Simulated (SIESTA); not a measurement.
TaF3:

```
Ta F
1.0
     3.90120    0.00000    0.00000
     0.00000    3.90120    0.00000
     0.00000    0.00000    3.90120
Ta F
1 3
Cartesian
  0.0000 0.0000 0.0000
  0.0000 0.0000 1.9506
  0.0000 1.9506 0.0000
  1.9506 0.0000 0.0000
```

Base run:

```yaml
Program: SIESTA 5.4.2
Functional: vdW-DF-C09
Potentials_or_basis: PseudoDojo 0.4 standard (PBE files)
Basis: DZP (energy shift 0.003 Ry; two zetas on semicore shells)
Grid_cutoff: 800 Ry
Energy_shift: 0.003 Ry
k_mesh: 7 × 7 × 7
Occupations: fermi-dirac, width 0.05 eV
Spin: no spin polarisation
```

Its results: band gap on the k mesh none (metal or under the smearing width); pressure 24.7 GPa.

Q: The run is repeated on the same cell with these changes: functional from vdW-DF-C09 to vdW-DF-cx. What comes out?

A: Band gap on the k mesh none (metal or under the smearing width); pressure 25.8 GPa.

Caveats: short orbitals over semicore shells can move pressures by several GPa; the potentials were made for another functional, which shifts forces and pressure; the basis of atomic orbitals isn't converged, which shifts pressures, moduli and gaps.

Wall-clock times with 4 atoms in the input: vdW-DF-C09 single point, 76 s; vdW-DF-cx single point, 86 s. They ran on one thread of Intel Xeon Platinum 8488C (Sapphire Rapids). This isn't a like-for-like benchmark. The hosts were shared with other jobs, which can slow a run.
